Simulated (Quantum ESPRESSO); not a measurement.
SrC2 under changes of volume

One of the cells (16.878 Å³/atom); the others are scaled copies at fixed shape and fractional positions:

```xyz
3
Lattice="2.5173 1.4534 2.3067 -2.5173 1.4534 2.3067 0.0000 -2.9068 2.3067" Properties=species:S:1:pos:R:3 pbc="T T T"
Sr    0.0000    0.0000    0.0000
C     0.0000    0.0000    2.8264
C     0.0000    0.0000    4.0936
```

The cell comes from a database or a generator and needn't be the stable form of this composition.

| Property | Result |
| --- | --- |
| Program | Quantum ESPRESSO 7.5 |
| Functional | PBE |
| Potentials or basis | SSSP 1.3 efficiency PBE |
| Cutoff | 748 eV |
| Density cutoff | 5987 eV |
| k mesh | 7 × 7 × 7 |
| Occupations | fermi-dirac, width 0.05 eV |
| Spin | no spin polarisation |

```tsv
volume (Å³/atom)	energy over the lowest point (meV/atom)	pressure (GPa)	gap on the mesh (eV)	largest force (eV/Å)
15.866	16.35	5.8	1.72	1.667
16.203	?	?	?	?
16.541	1.24	1.5	1.79	0.435
16.878	0.00	-0.4	1.82	0.125
17.216	2.47	-2.1	1.85	0.651
17.554	8.32	-3.6	1.88	1.145
17.891	17.21	-5.0	1.91	1.609
```

Task: What does the run at 16.203 Å³/atom give?

Result: Energy over the lowest point 6.57 meV/atom; pressure 3.5 GPa; gap on the mesh 1.76 eV; largest force 1.032 eV/Å.

Worked out: A Birch-Murnaghan fit of order 3 (a polynomial in V^(-2/3)) to the other rows has its minimum at 16.82 Å³/atom with B0 = V·E''(V) = 89 GPa and B' = 3.7 at fixed shape and positions, which overstates the stiffness. It gives 6.56 meV/atom at 16.203 Å³/atom, against the run's 6.57, and -dE/dV = 3.6 GPa, against 3.5. A straight line through the other rows of the gap, of slope 1.57 eV per unit of ln V, gives 1.75 eV, against the run's 1.76.

Energies are extrapolated to zero smearing.

Caveats: an odd mesh through Γ misses points on the zone boundary, where band edges often lie; forces of over 1 eV/Å show positions far from the minimum, so gaps and moduli don't describe the material at rest (some runs). Spin-orbit coupling on Sr is left out.

Cost: 7 timed runs behind this (PBE single point; inputs of 3 atoms) took 22 to 26 s of wall time each (median 23 s), on one thread of AMD EPYC 9R14 (Zen 4). Launch command: `OMP_NUM_THREADS=1 pw.x -in pw.in > pw.out`. The hosts were shared with other jobs.
